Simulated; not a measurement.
**SnSeS: an axial (c/a) deformation path**

An exercise on one series of results from a longer session: the logs are not shown, and one member is left open.

Program: an electronic-structure code. Level of theory: DFT PBE+D3(BJ), scalar-relativistic, plane waves, PAW. These are calculated values, not measurements.

## Starting point

The structure is trigonal, space group P3m1 (No. 156). Conventional cell: a = 3.760 Å, b = 3.760 Å, c = 6.364 Å, α = 90.00°, β = 90.00°, γ = 120.00°. Sn (site symmetry 3m) is surrounded by 3 S at 2.61 Å and 3 Se at 2.69 Å. Around Se (site symmetry 3m) lie 3 Sn at 2.69 Å. S (site symmetry 3m) has 3 Sn at 2.61 Å as nearest neighbours.

As a file:

```
Sn Se S
1.0
     3.76020    0.00000    0.00000
    -1.88010    3.25643    0.00000
     0.00000    0.00000    6.36403
Sn Se S
1 1 1
Direct
  0.33333 0.66667 0.00765
  0.00000 0.00000 0.75771
  0.66667 0.33333 0.23464
```

It goes back to an entry of the Materials Project, which need not be the stable form.

No relaxation comes first: the listed cell is the starting point.

The first run:

Contents of input.yaml:

```yaml
crystal:
  lattice:
    - [3.76020271, 0.0, 0.0]
    - [-1.880101355, 3.2564310702, 0.0]
    - [0.0, 0.0, 6.36402501]
  atoms:
    - { symbol: Sn, position: [0.3333333333, 0.6666666667, 0.00764606] }
    - { symbol: Se, position: [0.0, 0.0, 0.7577104] }
    - { symbol: S, position: [0.6666666667, 0.3333333333, 0.23464454] }
basis:
  ecutwfc: 420
kpoints:
  mp_grid: { grid: [9, 9, 6] }
hamiltonian:
  xc: pbe
  dispersion: d3bj
scf:
  occupations: { method: gaussian, width: 0.05 }
output:
  forces: true
  stress: true
  eigenvalues: true
```

Command:

```bash
$ dft run input.yaml --threads 1 --pin off --max-ram 1228MiB --backend cpu --events-out ev --progress --plain --runs-dir out
```

Among the steps run: The undisturbed cell; Point ρ = 0.850; Point ρ = 1.200; At ρ = 0.920; ρ = 1.100.

One of the session's tables, all rows but one given; the rest of the session is left out.

The scan, with free energies counted from the undisturbed cell:

```
    ρ  ΔE (meV/atom)  pressure (GPa)  gap on the mesh (eV)
0.850           73.2            -1.1                  0.24
0.920              ?               ?                     ?
1.000            0.0            -0.1                  0.99
1.100           30.4             0.4                  0.48
1.200          129.5             0.9                  0.00
```

Estimate the missing values for ρ = 0.920.

Worked estimate for «ΔE (meV/atom)». A straight line through the neighbours (0.850, 73.2) and (1.000, 0.0) gives 73.2 + (0.0 − 73.2) × (0.920 − 0.850) / (1.000 − 0.850) = 39.0; a parabola fitted to 3 rows on both sides gives 21.3.

**Answer.** ΔE (meV/atom): 23.4; pressure (GPa): -0.5; gap on the mesh (eV): 0.82. In «ΔE (meV/atom)» the line misses by +15.6 and the parabola by -2.1.

Where the gap reads zero, the mesh chosen for the insulator is on the coarse side.

Time and hardware: 5 of the runs behind this (PBE+D3(BJ) single point; inputs of 3 atoms) took 10 to 16 s of wall time each (median 13 s), on one thread (processor not recorded). The program was a development build.
